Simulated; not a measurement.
A first try at a convergence test of the plane-wave cutoff of GaSb, space group Immm, using the DFT code, driven from Python.

`run_ecut.py`:
```python
"""Convergence of GaSb with the plane-wave cutoff."""

import argparse

import dft as az
import matplotlib.pyplot as plt

parser = argparse.ArgumentParser(description="Convergence of GaSb with the plane-wave cutoff.")
parser.add_argument("--functional", required=True, help="exchange-correlation functional")
parser.add_argument("--kmesh", type=int, nargs=3, default=[6, 6, 6], help="k-point sampling")
parser.add_argument("--occupations", required=True, help="how the bands are filled")
args = parser.parse_args()

xtal = (
    az.Lattice.from_parameters(3.111802, 5.350006, 5.786626, alpha=90, beta=90, gamma=90)
    .space_group(71, hermann_mauguin="Immm")
    .atom("Ga", (0.0, 0.0, 0.0))
    .atom("Sb", (0.0, 0.0, 0.5))
    .primitive()
)

job = xtal.calculation()
job = job.functional(args.functional)
job = job.kpoints(*args.kmesh)
job = job.occupations(args.occupations)
job = job.band_table()

rows = []
for value in [300, 400, 500, 600, 700, 800]:
    report = job.basis(value).run(threads=1).report
    rows.append((value, report["free_energy_ev"] / len(report["lattice"]["sites"]), report["n_iterations"], report["gap_by_band_count_ev"], report["n_pw"]))

print(" cutoff (eV)   F/atom (eV)    iterations  gap by band count (eV)   plane waves")
for row in rows:
    print(f"{str(row[0]):>12s}  {row[1]:12.5f}  {row[2]:12d}  {row[3]:22.3f}  {row[4]:12d}")

# the last row is the reference
for row in rows[:-1]:
    shift = 1000 * (row[1] - rows[-1][1])
    print(f"{row[0]}: {shift:+.2f} meV/atom" + ("  (within 1 meV)" if abs(shift) < 1 else ""))
plt.figure(figsize=(4.5, 3))
plt.plot([str(row[0]) for row in rows], [1000 * (row[1] - rows[-1][1]) for row in rows], "o-")
plt.xlabel("cutoff (eV)")
plt.ylabel("F - F(last) (meV/atom)")
plt.tight_layout()
plt.savefig("ecut.png", dpi=100)
```

```console
$ python run_ecut.py --functional pbe --occupations fixed
DeckWarning: basis.ecutwfc = 300 eV is below the records' recommended 420 eV, and the density's cutoff is lower with it unless basis.ecutrho_ratio is high enough to keep the records' density cutoff: compare with a run at a higher cutoff
RunWarning: iter 1: σ=0 fill of 14 bands saw a band overlap (occupied 11.4371 eV > unoccupied 7.0532 eV) — on an unconverged iterate often a transient of an unconverged empty band; one that stands at the close is told there (band_overlap_at_count); if the run [...]
RunWarning: the bands overlap at the fill by count (14 filled at each k-point of a channel): the highest filled level, 11.452048 eV at k-index 19, stands 4.4097 eV over the lowest empty one, 7.042364 eV at k-index 44, so that a fill of the lowest levels lies [...]
DeckWarning: basis.ecutwfc = 400 eV is below the records' recommended 420 eV, and the density's cutoff is lower with it unless basis.ecutrho_ratio is high enough to keep the records' density cutoff: compare with a run at a higher cutoff
 cutoff (eV)   F/atom (eV)    iterations  gap by band count (eV)   plane waves
         300   -5133.26732             6                  -4.410           559
         400   -5133.36831             6                  -4.406           849
         500   -5133.36999             6                  -4.406          1219
         600   -5133.37015             6                  -4.406          1627
         700   -5133.37018             6                  -4.406          2013
         800   -5133.37021             6                  -4.406          2475
300: +102.88 meV/atom
400: +1.89 meV/atom
500: +0.21 meV/atom  (within 1 meV)
600: +0.06 meV/atom  (within 1 meV)
700: +0.02 meV/atom  (within 1 meV)
```
(Warnings from the package without file and line, shortened, repeats left out.)

No error stopped it. What is wrong with the input all the same?

The fault: fixed occupations, though the bands overlap at this level of theory. The change:

```diff
--- before
+++ after
@@ -11,2 +11,3 @@
 parser.add_argument("--occupations", required=True, help="how the bands are filled")
+parser.add_argument("--sigma", type=float, required=True, help="smearing width (eV)")
 args = parser.parse_args()
@@ -24,4 +25,3 @@
 job = job.kpoints(*args.kmesh)
-job = job.occupations(args.occupations)
-job = job.band_table()
+job = job.occupations(args.occupations, width=args.sigma)
 
@@ -30,7 +30,7 @@
     report = job.basis(value).run(threads=1).report
-    rows.append((value, report["free_energy_ev"] / len(report["lattice"]["sites"]), report["n_iterations"], report["gap_by_band_count_ev"], report["n_pw"]))
+    rows.append((value, report["free_energy_ev"] / len(report["lattice"]["sites"]), report["n_iterations"], report["n_pw"]))
 
-print(" cutoff (eV)   F/atom (eV)    iterations  gap by band count (eV)   plane waves")
+print(" cutoff (eV)   F/atom (eV)    iterations   plane waves")
 for row in rows:
-    print(f"{str(row[0]):>12s}  {row[1]:12.5f}  {row[2]:12d}  {row[3]:22.3f}  {row[4]:12d}")
+    print(f"{str(row[0]):>12s}  {row[1]:12.5f}  {row[2]:12d}  {row[3]:12d}")
```

After the fix:

Running `python run_ecut.py --functional pbe --occupations fermi_dirac --sigma 0.1` prints:
```text
DeckWarning: basis.ecutwfc = 300 eV is below the records' recommended 420 eV, and the density's cutoff is lower with it unless basis.ecutrho_ratio is high enough to keep the records' density cutoff: compare with a run at a higher cutoff
DeckWarning: basis.ecutwfc = 400 eV is below the records' recommended 420 eV, and the density's cutoff is lower with it unless basis.ecutrho_ratio is high enough to keep the records' density cutoff: compare with a run at a higher cutoff
 cutoff (eV)   F/atom (eV)    iterations   plane waves
         300   -5133.63117             7           559
         400   -5133.73198             8           849
         500   -5133.73367             7          1219
         600   -5133.73383             7          1627
         700   -5133.73387             8          2013
         800   -5133.73389             8          2475
300: +102.71 meV/atom
400: +1.91 meV/atom
500: +0.21 meV/atom  (within 1 meV)
600: +0.06 meV/atom  (within 1 meV)
700: +0.02 meV/atom  (within 1 meV)
```
(Warnings from the package without file and line.)

Notes:
- The mesh is modest for a metal, so energies can be off by several to tens of meV an atom and pressures by half a GPa or more; differences at equal mesh fare better.
- The structure comes from a database of computed cells and needn't be a stable or known phase.
- Shifts are counted from the last row, which is itself no proven limit.
- Wall time of the script: 21 s on 1 thread of Arm Neoverse V1, on a shared host, peak memory 0.5 GiB.
